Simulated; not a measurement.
Ni$_{3}$Ge: dependence on the spin–orbit coupling

Method: DFT PBE, plane waves, PAW. The atoms stay where they are, in a cell that isn't relaxed at these levels; pressure is positive in compression. “Off” is scalar-relativistic.

```
Ni Ge
1.0
     3.53033    0.00000    0.00000
     0.00000    3.53033    0.00000
     0.00000    0.00000    3.53033
Ni Ge
3 1
Direct
  0.50000 0.00000 0.50000
  0.00000 0.50000 0.50000
  0.50000 0.50000 0.00000
  0.00000 0.00000 0.00000
```

The plane-wave cutoff is 420 eV. The Γ-centred k-mesh is 12×12×12 and the occupation rule is Gaussian smearing, 0.1 eV.

```json
{"spin–orbit coupling": "off", "gap on mesh (eV)": "metal", "P (GPa)": "8.4"}
{"spin–orbit coupling": "on", "gap on mesh (eV)": "metal", "P (GPa)": "8.5"}
```

Cost: of two timed runs behind this (inputs of 4 atoms), the shorter took 8.3 s of wall time and the longer 67 s, on one thread of Intel Xeon Platinum 8259CL (Skylake/Cascade Lake). The hosts were shared, and the program was a development build.
